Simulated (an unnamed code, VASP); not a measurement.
One calculation of MnO, two programs

```
Mn O
1.0
     3.37170    0.00000    0.00000
    -1.68585    2.91998    0.00000
     0.00000    0.00000    5.38550
Mn O
2 2
Cartesian
  0.0000 1.9467 0.0590
  1.6859 0.9733 2.7518
  0.0000 1.9467 2.0221
  1.6859 0.9733 4.7148
```

Measurements of this composition are mostly on another form, of space group No. 225.

Alike in both runs: task single point; functional PBEsol; k mesh 6 × 6 × 4; occupations gaussian, width 0.05 eV; no spin polarisation; Hubbard terms Mn d U = 7 eV.

|  | VASP | unnamed code |
| --- | --- | --- |
| version | VASP 6.6.1 | unnamed code |
| potentials or method | VASP PAW PBE potentials, release 64 (Mn_pv, O) | unnamed-code PAW |
| plane-wave cutoff (eV) | 520 | 420 |
| valence electrons in the cell | 38 | 42 |

```tsv
	VASP	unnamed code	unnamed code less VASP
gap on the k mesh at the Fermi level (eV)	none	none	-
pressure (GPa)	-20.0	-21.2	-1.22
largest component of the traceless stress (GPa)	8.41	11.73	+3.316
rms of the force components (eV/Å)	0.227	1.009	+0.7822
```

The programs project onto different local orbitals, so the same U acts differently. Atom by atom the forces differ by 0.782 eV/Å (rms over components). A gap of «none» marks a metal or a gap that the smearing closes. The two sets of potentials don't hold the same shells in valence.

Caveats: the run has no spin polarisation; U without spin polarisation on a metal has little footing; the PAW data sets were made with another functional, which shifts forces and pressure a little (VASP); the pressure holds a Pulay correction of +0.5 GPa for the finite cutoff (unnamed code); the PAW data sets come from PBE, with cores solved anew for the run's functional, which leaves a small shift of forces and pressure (unnamed code); forces of over 1 eV/Å show positions far from the minimum, so gaps and moduli don't describe the material at rest (unnamed code). Spin polarisation is off, so any magnetic state and its effect on volume and gap are missing.

How long it took:

|  | VASP | unnamed code |
| --- | --- | --- |
| wall time | not given | 3.4 s |
| run on | 1 core | 2 threads |
| processor | Intel Xeon Platinum 8488C (Sapphire Rapids) | Arm Neoverse V1 |
| launch command | `mpirun -np 1 vasp_std > vasp.out` | `dft run input.yaml --threads 2 --pin off --max-ram 5632MiB --backend cpu --events-out ev --progress --plain --runs-dir out` |

Each time is that of a single run on a shared host, so it is rough. A run may also have computed things that aren't shown. The unnamed code was a development build. These times show the scale of the cost.
